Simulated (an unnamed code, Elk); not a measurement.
**Volume dependence in InSe by APW+lo**

```
In Se
1.0
     5.86790   -2.05500    0.00000
     5.86790    2.05500    0.00000
    -1.59942    0.00000    4.32366
In Se
2 2
Direct
  0.88400 0.88400 0.00500
  0.11600 0.11600 0.99500
  0.66000 0.66000 0.64200
  0.34000 0.34000 0.35800
```

Atoms are numbered in the order listed.

The geometry is COD entry 1540841, unchecked; take it as a test cell.

No spin–orbit coupling, which matters for the heavy atoms here.

Level of theory: Elk 11.2.3 with local patches, DFT, PBE, all-electron APW+lo, Dirac cores, scalar-relativistic bands.

Numerical set-up: a Γ-centred 6×6×6 k mesh, Fermi–Dirac smearing of 0.0136 eV, R·Kmax = 8 on the mean sphere radius, lmax = 10, no spin polarisation; the unnamed code's LAPW agrees with Elk's plain run of this crystal within 0.15 eV in the gap (where the two part, Elk's levels and gaps are left out).

Sphere radii are held at In 2.33, Se 2.15 bohr in all runs.

| run | gap on the k mesh (eV) | sphere charge In1 (e) | sphere charge Se3 (e) |
| --- | --- | --- | --- |
| V/V(cell) = 0.94 | 1.19 | 46.765 | 31.767 |
| V/V(cell) = 0.96 | 1.17 | 46.751 | 31.755 |
| V/V(cell) = 0.98 | 1.14 | 46.738 | 31.743 |
| V/V(cell) = 0.99 | 1.12 | 46.732 | 31.738 |
| V/V(cell) = 1 | 1.09 | 46.726 | 31.733 |
| V/V(cell) = 1.01 | 1.06 | 46.720 | 31.728 |
| V/V(cell) = 1.02 | 1.03 | 46.715 | 31.723 |
| V/V(cell) = 1.04 | ? | 46.704 | 31.713 |
| V/V(cell) = 1.06 | ? | 46.695 | 31.704 |

Question: What belongs in the row "V/V(cell) = 1.04", column "gap on the k mesh (eV)"?

Answer: 0.98.

Question: Give the missing entry: row "V/V(cell) = 1.06", column "gap on the k mesh (eV)".

Answer: 0.92.

Wall times with 4 atoms in the input: unnamed code, 1.7 min, on one thread. Each time covers all that its run computed. The hosts were shared, so the times are rough. The unnamed code was a development build.
